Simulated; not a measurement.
# Does Ba2ZrS4 in I4/mmm form from BaS and ZrS2?

Plane-wave DFT with scalar-relativistic PAW potentials, cutoff 500 eV, Γ-centred meshes chosen by cell and gap, Gaussian smearing with energies taken to zero width. Every cell was relaxed (cell and atoms) in a run of its own, within the symmetry of its start. Functional: r2SCAN.

The ternary relaxed to I4/mmm, 7 atoms in the computed cell, a = 4.981 Å, c = 15.826 Å; sites (symmetry × multiplicity) Ba 4mm × 4, Zr 4/mmm × 2, S 4mm × 4 + mmm. × 4.

Total energies hold large constants for each element; a whole number of eV per atom of each element is taken off below, which cancels in a balanced reaction.

```csv
compound,lowest structure computed,structures tried,V (Å³/atom),gap on mesh (eV),"E (eV per formula unit, common shift removed)"
Ba2ZrS4,I4/mmm,1,28.05,0.92,-15.8276
BaS,Fm-3m,1,33.16,2.58,-5.1315
ZrS2,P-3m1,2,23.98,1.37,-5.0467
```

**Question.** Balance the reaction and work out its energy at 0 K.

**Answer.** The balance is 2 BaS + ZrS2 → Ba2ZrS4. ΔE = -0.518 eV per formula unit, -74 meV/atom, and the volume changes by -4.0 %. The ternary lies below these binaries, so it can form from them; whether it is stable also hangs on other ternaries and on other oxidation states, which this balance leaves out. Against the elements it is bound by 2.23 eV/atom, 30 times the size of this reaction energy: most of the binding is already in the binaries, and stability is decided by the small rest. A lower form of a binary that wasn't tried would raise the value, and a lower form of the ternary would lower it.

Spin-orbit coupling is left out, which matters for the bands of heavy elements. Each cell of ZrS2 holds layers, and where no dispersion correction was added their binding is poorly described.

Timing: 6 timed runs behind this took 8.2 to 82 s of wall time each (median 31 s), on 1 to 10 threads of various Arm Neoverse and Intel Xeon processors (where recorded). Launch command of the longest: `dft run input.yaml --threads 2 --pin off --max-ram 5120MiB --backend cpu --events-out ev --progress --plain --runs-dir out`. Some hosts were shared, and the program was a development build.
